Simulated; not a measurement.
All numbers below come from an electronic-structure code, DFT PBE, scalar-relativistic, plane waves, PAW. All cells share a 420 eV cutoff and Γ-centred k meshes spaced at most about 0.3 Å⁻¹ (about 0.25 or finer for metals, 2π included). No spin polarisation in the final relaxations.

These are static total energies at zero pressure.

Two forms of GePd were relaxed alike.

A.

```
Ge Pd
1.0
     3.73741    0.00000    0.00000
    -1.86870    3.23669    0.00000
     0.00000    0.00000    2.90818
Ge Pd
1 1
Cartesian
  0.0000 2.1578 1.4541
  0.0000 0.0000 0.0000
```

B.

```
Ge Pd
1.0
     2.88215    0.00000    0.00000
    -1.44107    2.49601    0.00000
     0.00000    0.00000    4.91177
Ge Pd
1 1
Direct
  0.00000 0.00000 0.00000
  0.00000 0.00000 0.50000
```

Problem. Which form is favoured at zero pressure, and by what margin per atom?

Solution. A is lower, by 246 meV/atom. A has the tungsten carbide type, space group P-6m2 (No. 187), 17.6 Å³/atom and no gap on its mesh; B has space group P6/mmm (No. 191), 17.7 Å³/atom and no gap. Counting Ge atoms around Pd (those within 1.25 times the shortest such distance or 1.15 times the sum of covalent radii), A has Pd 6 and B has Pd 2. Both come from invented guesses. A third cell relaxed alike, in Pnma (a cell as deposited in COD), lies 189 meV/atom below the lower of the two.

Cells relaxed within their symmetry can be saddle points.

Run times: 3 of the runs behind this (PBE cell relaxation; inputs of 2 to 8 atoms) took 1.8 to 4.5 min of wall time each, on one thread of Intel Xeon Platinum 8259CL (Skylake/Cascade Lake). Launch command: `dft run input.yaml --threads 1 --pin off --max-ram 2560MiB --backend cpu --events-out ev --progress --plain --runs-dir out`. The hosts were shared with other jobs. The program was a development build.
